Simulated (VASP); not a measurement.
Runs of VASP 6.6.1 on SiO2. The structure is trigonal, space group P3_221 (No. 154). Conventional cell: a = 4.917 Å, b = 4.917 Å, c = 5.432 Å, α = 90.00°, β = 90.00°, γ = 120.00°. Si (site symmetry 2) is surrounded by 4 O at 1.61 to 1.62 Å. Around O (site symmetry 1) lie 2 Si at 1.61 to 1.62 Å. The cell comes from a database or a generator and needn't be the stable form of this composition.

```csv
task,level,potentials or basis,ladder,gap on the mesh (eV),pressure (GPa),largest force (eV/Å)
dielectric tensor,LDA,"VASP PAW LDA potentials, release 64 (Si, O)",free,5.71,-,-
band structure,LDA,"VASP PAW LDA potentials, release 64 (Si, O)",gaps,5.71,-1.3,0.03
band structure,r2SCAN,"VASP PAW PBE potentials, release 64 (Si, O)",gaps,6.60,0.3,(a)
band structure,TB-mBJ,"VASP PAW PBE potentials, release 64 (Si, O)",gaps,(b),-,-
```

Alike in all rows: no spin polarisation; cell as given; k mesh 6 × 6 × 6; cutoff (eV) 520; smearing gaussian 0.02 eV.

**Question.** Fill in the values left out.

**Answer.** (a) 0.02; (b) 8.56.

Caveats: the PAW data sets were made with another functional, which shifts forces and pressure a little (some runs).

A k mesh can miss the band edges.

Runs at the PBE level aren't shown here.

Time and hardware: 4 timed runs behind this (inputs of 9 atoms) took 2.8 to 7 min of wall time each, on 2 to 4 MPI ranks of Intel Xeon 6975P-C (Granite Rapids) or Intel Xeon Platinum 8259CL (Skylake/Cascade Lake). The hosts were shared with other jobs.
